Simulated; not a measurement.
Space group Fm-3m (No. 225). a = 6.837 Å, b = 6.837 Å, c = 6.837 Å, α = 90.00°, β = 90.00°, γ = 90.00°
| atom | site | symmetry | x | y | z |
| --- | --- | --- | --- | --- | --- |
| Sb | 8c | -43m | 0.2500 | 0.7500 | 0.7500 |
| Au | 4a | m-3m | 0.0000 | 0.0000 | 0.0000 |

Equation of state of this Sb2Au structure (not necessarily the ground state), with shape and atoms relaxed at each volume where symmetry leaves them free. It has no gap at any of these volumes. Theory: DFT r2SCAN, scalar-relativistic, plane waves, PAW.

Settings: cutoff 500 eV, Γ-centred mesh 10×10×10 on the computed 3-atom cell, Gaussian smearing of 0.10 eV; no spin polarisation.

```json
{"V (Å³/atom)": "25.040", "E − E(largest V) (meV/atom)": "5.46", "P (GPa)": "5.63"}
{"V (Å³/atom)": "25.839", "E − E(largest V) (meV/atom)": "-14.73", "P (GPa)": "2.56"}
{"V (Å³/atom)": "26.638", "E − E(largest V) (meV/atom)": "-20.89", "P (GPa)": "0.00"}
{"V (Å³/atom)": "27.437", "E − E(largest V) (meV/atom)": "-15.32", "P (GPa)": "-2.15"}
{"V (Å³/atom)": "28.236", "E − E(largest V) (meV/atom)": "0.00", "P (GPa)": "-3.93"}
```

Fit a third-order Birch–Murnaghan equation to E(V).

V0 = 26.63 Å³/atom, B0 = 78 GPa, B0' = 5.0.

Spin-orbit coupling is left out, which matters for the bands of heavy elements.

Wall time of the runs with 3 atoms in the input, where recorded: r2SCAN single point (3 runs), 15 to 16 s each on one thread (processor not recorded); r2SCAN cell relaxation, 32 s on one thread of Arm Neoverse V1. The times give a sense of scale, and aren't a controlled comparison. Some hosts were shared, so the times are rough. The program was a development build.
